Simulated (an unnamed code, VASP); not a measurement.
GeSe in VASP and in the unnamed code

The input INCAR:

```
SYSTEM = GeSe
ALGO = Fast
EDIFF = 1E-6
ENCUT = 520
GGA = CA
ISIF = 2
ISMEAR = 0
LASPH = .TRUE.
LCHARG = .FALSE.
LREAL = .FALSE.
LWAVE = .FALSE.
NBANDS = 17
NELM = 100
PREC = Accurate
SIGMA = 0.03
```

The input KPOINTS:

```
k-points
0
G
  10 10 10
  0 0 0
```

File POSCAR:

```
GeSe
1.0
   -0.0689576953      2.7583078106      2.7583078106
    2.7583078106     -0.0689576953      2.7583078106
    2.6893501153      2.6893501153      0.0000000000
Ge Se
1 1
Direct
    0.0000000000      0.0000000000      0.0000000000
    0.5000000000      0.5000000000      0.5000000000
```

Input for the unnamed code:

```yaml
crystal:
  lattice:
    - [-0.0689576953, 2.7583078106, 2.7583078106]
    - [2.7583078106, -0.0689576953, 2.7583078106]
    - [2.6893501153, 2.6893501153, 0.0]
  atoms:
    - { symbol: Ge, position: [0.0, 0.0, 0.0] }
    - { symbol: Se, position: [0.5, 0.5, 0.5] }
basis:
  ecutwfc: 420
kpoints:
  mp_grid: { grid: [10, 10, 10] }
hamiltonian:
  xc: lda
scf:
  occupations: { method: gaussian, width: 0.03 }
output:
  forces: true
  stress: true
  eigenvalues: true
```

Change from the starting cell: strain -0.0500 x Voigt [0, 0, 0, 0, 0, 1], atoms carried along.

Alike in both runs: task single point; functional LDA; k mesh 10 × 10 × 10; occupations gaussian, width 0.03 eV; no spin polarisation.

|  | VASP | unnamed code |
| --- | --- | --- |
| version | VASP 6.6.1 | unnamed code |
| potentials or method | VASP PAW LDA potentials, release 64 (Ge_d, Se) | scalar-relativistic, plane waves, PAW |
| plane-wave cutoff (eV) | 520 | 420 |
| valence electrons in the cell | 20 | 30 |

```tsv
	VASP	unnamed code	unnamed code less VASP
gap on the k mesh at the Fermi level (eV)	0.08	0.07	-0.011
least direct gap on the mesh (eV)	0.39	0.38	-0.012
pressure (GPa)	0.1	0.0	-0.07
largest component of the traceless stress (GPa)	1.67	1.68	+0.004
```

The two sets of potentials don't hold the same shells in valence.

A k mesh can miss the band edges.
